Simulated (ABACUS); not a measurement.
# MgSi (Cmcm) in ABACUS: equation of state, part 2 of 2

ABACUS 3.10.1. Earlier steps stand in the parts before.

### 4 Equation of state, PBEsol, 17.34 Å³/atom (volume scaled by 0.98)

INPUT reads:

```
INPUT_PARAMETERS
suffix              MgSi
calculation         scf
basis_type          pw
pseudo_dir          ./
symmetry            1
dft_functional      pbesol
ecutwfc             84
pseudo_rcut         7
nspin               1
nbands              18
ks_solver           dav
smearing_method     fd
smearing_sigma      0.00367493
scf_thr             1e-08
scf_nmax            100
mixing_type         broyden
mixing_beta         0.7
cal_force           1
cal_stress          1
kpar                4
```

STRU reads:

```
ATOMIC_SPECIES
Si 28.0850 Si.upf
Mg 24.3050 Mg.upf

LATTICE_CONSTANT
1.8897261246

LATTICE_VECTORS
1.4924277230 -5.3895986880 0.0000000000
1.4924277230 5.3895986880 0.0000000000
0.0000000000 0.0000000000 4.3110484109

ATOMIC_POSITIONS
Direct

Si
0.0
2
0.5706380000 0.4293620000 0.7500000000 1 1 1
0.4293620000 0.5706380000 0.2500000000 1 1 1

Mg
0.0
2
0.1683810000 0.8316190000 0.2500000000 1 1 1
0.8316190000 0.1683810000 0.7500000000 1 1 1
```

KPT reads:

```
K_POINTS
0
Gamma
9 9 6 0 0 0
```

Potentials or basis: PseudoDojo NC SR 0.4.1 PBEsol standard, plane waves.

Run with:

```
$ OMP_NUM_THREADS=1 mpirun -np 4 abacus > log
```

running log:

```text
ABACUS v3.10.1

               Atomic-orbital Based Ab-initio Computation at UStc

 ------------------------------------------------------------------------------------

 READING GENERAL INFORMATION
                           global_out_dir = OUT.MgSi/
                           global_in_card = INPUT
                               pseudo_dir = ./
                              orbital_dir =
                                    DSIZE = 4
                                    GSIZE = 1

 READING UNITCELL INFORMATION
                                    ntype = 2
                  lattice constant (Bohr) = 1.88973
              lattice constant (Angstrom) = 1

 READING ATOM TYPE 1
                               atom label = Si
                      L=0, number of zeta = 1
                      L=1, number of zeta = 1
                      L=2, number of zeta = 1
             number of atom for this type = 2

 READING ATOM TYPE 2
                               atom label = Mg
                      L=0, number of zeta = 1
                      L=1, number of zeta = 1
                      L=2, number of zeta = 1
             number of atom for this type = 2

                        TOTAL ATOM NUMBER = 4
DIRECT COORDINATES
    atom                   x                   y                   z     mag                  vx                  vy                  vz
taud_Si1            0.5706380000        0.4293620000        0.7500000000  0.0000        0.0000000000        0.0000000000        0.0000000000
taud_Si2            0.4293620000        0.5706380000        0.2500000000  0.0000        0.0000000000        0.0000000000        0.0000000000
taud_Mg1            0.1683810000        0.8316190000        0.2500000000  0.0000        0.0000000000        0.0000000000        0.0000000000
taud_Mg2            0.8316190000        0.1683810000        0.7500000000  0.0000        0.0000000000        0.0000000000        0.0000000000

                          Volume (Bohr^3) = 468.014
                             Volume (A^3) = 69.3525

 Lattice vectors: (Cartesian coordinate: in unit of a_0)
             +1.49243             -5.3896                  +0
             +1.49243             +5.3896                  +0
                   +0                  +0            +4.31105
 Reciprocal vectors: (Cartesian coordinate: in unit of 2 pi/a_0)
            +0.335025          -0.0927713                  +0
            +0.335025          +0.0927713                  -0
[... 245 lines left out ...]
                          Error Threshold = 0.000246280450018
----------------------------------------------------------
     Energy           Rydberg                 eV
----------------------------------------------------------
 E_KohnSham     -254.1171933851      -3457.4417898052
 E_Harris       -256.9577895809      -3496.0900837849
 E_Fermi        0.5967534384         8.1192470636
----------------------------------------------------------
[... 63 lines left out ...]
 Density error is 3.10880620811e-10
                          Error Threshold = 4.07904347942e-11
----------------------------------------------------------
     Energy           Rydberg                 eV
----------------------------------------------------------
 E_KohnSham     -254.1303453603      -3457.6207316073
 E_KS(sigma->0) -254.1298222048      -3457.6136137118
 E_Harris       -254.1305228495      -3457.6231464723
 E_band         -46.9949603196       -639.3992376300
 E_one_elec     -181.2282352211      -2465.7366374917
 E_Hartree      90.7513005094        1234.7347878383
 E_xc           -37.3931264302       -508.7595854854
 E_Ewald        -126.2592379073      -1717.8450606776
 E_entropy(-TS) -0.0010463110        -0.0142357909
 E_descf        0.0000000000         0.0000000000
 E_exx          0.0000000000         0.0000000000
 E_Fermi        0.6016760551         8.1862226998
----------------------------------------------------------

 charge density convergence is achieved
 final etot is -3457.6207316 eV
 EFERMI = 8.1862226998 eV

 STATE ENERGY(eV) AND OCCUPATIONS    NSPIN == 1
 1/25 kpoint (Cartesian) = 0.0000 0.0000 0.0000 (6127 pws)
       1       -67.4448     0.00411523
       2       -67.4425     0.00411523
       3       -34.4176     0.00411523
       4       -34.4164     0.00411523
       5       -34.4065     0.00411523
       6       -34.4057     0.00411523
[... 98 lines left out ...]
       5       -34.4142     0.00823045
       6       -34.4111     0.00823045
[... 10 lines left out ...]
      17        11.3042    6.80500e-30
      18        11.7646    6.81897e-34

[... levels at 19 further k points ...]

------------------------------------------------------------------------------------------
 TOTAL-FORCE (eV/Angstrom)
------------------------------------------------------------------------------------------
                       Si1         0.0000000000         0.1679683706         0.0000000000
                       Si2         0.0000000000        -0.1679683706         0.0000000000
                       Mg1         0.0000000000         0.1476485417         0.0000000000
                       Mg2         0.0000000000        -0.1476485417         0.0000000000
------------------------------------------------------------------------------------------

----------------------------------------------------------------
 TOTAL-STRESS (KBAR)
----------------------------------------------------------------
       -10.4858221971        -0.0000000000         0.0000000000
         0.0000000000        -1.5615751818         0.0000000000
         0.0000000000         0.0000000000         8.0005639569
----------------------------------------------------------------
 TOTAL-PRESSURE: -1.348944 KBAR

 --------------------------------------------
 !FINAL_ETOT_IS -3457.6207316072650428 eV
 --------------------------------------------
```

stdout:

```text
ABACUS v3.10.1

               Atomic-orbital Based Ab-initio Computation at UStc

%%%%%%%%%%%%%%%%%%%%%%%%%%%%%%%%%%%%%%%%%%%%%%%%%%%%%%%%%%%%%%%%%%%%%%%%%%%%%%%%%%%%%%%%%%%%%%%%%%%%%%%%%
 Warning: the number of valence electrons in pseudopotential > 2 for Mg: [Ne] 3s2
[... 33 lines left out ...]
 TOTAL-STRESS (KBAR)
----------------------------------------------------------------
       -10.4858221971        -0.0000000000         0.0000000000
         0.0000000000        -1.5615751818         0.0000000000
         0.0000000000         0.0000000000         8.0005639569
----------------------------------------------------------------
 TOTAL-PRESSURE: -1.348944 KBAR
```

Wall time 78 s (4 MPI ranks of Intel Xeon Platinum 8375C at 2.90GHz (Ice Lake), shared host); peak memory 0.68 GiB.

Results:

```
Free energy            : -3457.6207 eV
Pressure               : -0.1 GPa
Largest force          : 0.168 eV/Å
Band gap on the k mesh : none (metal or under the smearing width)
```

### 5 Equation of state, PBEsol, 17.69 Å³/atom

INPUT is that of step 4.

Changes to STRU since step 4:

```diff
@@ -8,5 +8,5 @@
 LATTICE_VECTORS
-1.4924277230 -5.3895986880 0.0000000000
-1.4924277230 5.3895986880 0.0000000000
-0.0000000000 0.0000000000 4.3110484109
+1.5025120000 -5.4260160000 0.0000000000
+1.5025120000 5.4260160000 0.0000000000
+0.0000000000 0.0000000000 4.3401780000
```

KPT is that of step 4.

Run with:

```
$ OMP_NUM_THREADS=1 mpirun -np 4 abacus > log
```

Wall time 65 s (4 MPI ranks of Intel Xeon Platinum 8375C at 2.90GHz (Ice Lake), shared host); peak memory 0.68 GiB.

It converged, with:

```
Free energy            : -3457.6142 eV
Pressure               : -1.4 GPa
Largest force          : 0.171 eV/Å
Band gap on the k mesh : none (metal or under the smearing width)
```

### 6 Equation of state, PBEsol, 18.05 Å³/atom (volume scaled by 1.02)

INPUT is that of step 5.

Changes to STRU since step 5:

```diff
@@ -8,5 +8,5 @@
 LATTICE_VECTORS
-1.5025120000 -5.4260160000 0.0000000000
-1.5025120000 5.4260160000 0.0000000000
-0.0000000000 0.0000000000 4.3401780000
+1.5124627006 -5.4619509280 0.0000000000
+1.5124627006 5.4619509280 0.0000000000
+0.0000000000 0.0000000000 4.3689217383
```

KPT is that of step 5.

Potentials or basis: PseudoDojo NC SR 0.4.1 PBEsol standard, plane waves.

Run with:

```
$ OMP_NUM_THREADS=1 mpirun -np 4 abacus > log
```

Wall time 89 s (4 MPI ranks of Intel Xeon Platinum 8375C at 2.90GHz (Ice Lake), shared host); peak memory 0.68 GiB.

It converged, with:

| Item | Value |
| --- | --- |
| Free energy | -3457.5972 eV |
| Pressure | -2.5 GPa |
| Largest force | 0.174 eV/Å |
| Band gap on the k mesh | none (metal or under the smearing width) |

### 7 Equation of state, PBEsol, 18.40 Å³/atom (volume scaled by 1.04)

INPUT is that of step 6.

Changes to STRU since step 6:

```diff
@@ -8,5 +8,5 @@
 LATTICE_VECTORS
-1.5124627006 -5.4619509280 0.0000000000
-1.5124627006 5.4619509280 0.0000000000
-0.0000000000 0.0000000000 4.3689217383
+1.5222841622 -5.4974191357 0.0000000000
+1.5222841622 5.4974191357 0.0000000000
+0.0000000000 0.0000000000 4.3972921550
```

KPT is that of step 6.

Run with:

```
$ OMP_NUM_THREADS=1 mpirun -np 4 abacus > log
```

Wall time 70 s (4 MPI ranks of Intel Xeon Platinum 8375C at 2.90GHz (Ice Lake), shared host); peak memory 0.72 GiB.

The run converged. Its results:

| Item | Value |
| --- | --- |
| Free energy | -3457.5712 eV |
| Pressure | -3.5 GPa |
| Largest force | 0.185 eV/Å |
| Band gap on the k mesh | none (metal or under the smearing width) |

### 8 Equation of state, PBEsol, 18.75 Å³/atom (volume scaled by 1.06)

INPUT is that of step 7.

Changes to STRU since step 7:

```diff
@@ -8,5 +8,5 @@
 LATTICE_VECTORS
-1.5222841622 -5.4974191357 0.0000000000
-1.5222841622 5.4974191357 0.0000000000
-0.0000000000 0.0000000000 4.3972921550
+1.5319805010 -5.5324354883 0.0000000000
+1.5319805010 5.5324354883 0.0000000000
+0.0000000000 0.0000000000 4.4253011404
```

KPT is that of step 7.

Run with:

```
$ OMP_NUM_THREADS=1 mpirun -np 4 abacus > log
```

Run time: 75 s. Hardware: 4 MPI ranks of Intel Xeon Platinum 8375C at 2.90GHz (Ice Lake), shared host; peak memory 0.72 GiB.

It converged, with:

- Free energy: -3457.5368 eV
- Pressure: -4.4 GPa
- Largest force: 0.194 eV/Å
- Band gap on the k mesh: none (metal or under the smearing width)

### 9 Equation of state, PBEsol

Potentials or basis: PseudoDojo NC SR 0.4.1 PBEsol standard, plane waves.

No new run: the results of the series are fitted here.

Results:

```
Equilibrium volume                        : 17.31 Å³/atom
Bulk modulus at fixed shape and positions : 64 GPa
Pressure derivative of the bulk modulus   : 4.4
```

Energy against volume, from the lowest point:
| volume (Å³/atom) | energy (meV/atom) |
| --- | --- |
| 16.630 | 5.68 |
| 16.984 | 1.24 |
| 17.338 | 0.00 |
| 17.692 | 1.62 |
| 18.046 | 5.87 |
| 18.400 | 12.38 |
| 18.754 | 20.99 |

Caveat: the cell was scaled at fixed shape and fractional positions, which overstates the stiffness of a crystal with free parameters, most of all of layers and chains.
